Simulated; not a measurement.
Crystal: YN.

```
CELL_PARAMETERS angstrom
0.00000 2.43850 2.43850
2.43850 0.00000 2.43850
2.43850 2.43850 0.00000
ATOMIC_POSITIONS crystal
Y 0.00000 0.00000 0.00000
N 0.50000 0.50000 0.50000
```

| Quantity | Value |
| --- | --- |
| Program | unnamed code |
| Task | single point |
| Functional | PBE |
| Potentials or basis | all-electron LAPW, scalar-relativistic |
| Cutoff | 246 eV (chosen from the basis error) |
| Basis error allowed | 0.001 eV/atom |
| k mesh | 9 × 9 × 9 |
| Occupations | fermi-dirac, width 0.05 eV |
| Spin | no spin polarisation |

On this cell: pressure 3.0 GPa; largest force zero by symmetry; band gap on the k mesh 0.24 eV, indirect (least direct gap 0.64 eV).

The same run follows on a disturbed copy (atoms moved at random, drawn with an rms of 0.05 Å):

```xyz
2
Lattice="0.0000 2.4385 2.4385 2.4385 0.0000 2.4385 2.4385 2.4385 0.0000" Properties=species:S:1:pos:R:3 pbc="T T T"
Y    -0.0001    0.0723   -0.0143
N     2.4711    2.4349    2.4272
```

**Question.** What does the disturbed cell give?

**Answer.** The energy moves by +2.8 meV/atom; pressure 3.2 GPa; largest force 0.163 eV/Å; band gap on the k mesh 0.34 eV, indirect (least direct gap 0.70 eV).

Forces in eV/Å, atoms in the order of the input:
```
Y    0.053 -0.154  0.005
N   -0.053  0.154 -0.005
```

Stress tensor (GPa, compression positive):
```
2.94 0.08 0.00
0.08 3.95 0.01
0.00 0.01 2.69
```

Caveats: an odd mesh through Γ misses points on the zone boundary, where band edges often lie.

Timing: of two timed runs behind this (PBE single point; inputs of 2 atoms), the shorter took 6.3 s of wall time and the longer 62 s, on one thread of Intel Xeon 6975P-C (Granite Rapids). Launch command: `dft run input.yaml --threads 1 --pin off --max-ram 2560MiB --backend cpu --events-out ev --progress --plain --runs-dir out`. The hosts were shared, so the times are rough. The program was a development build.
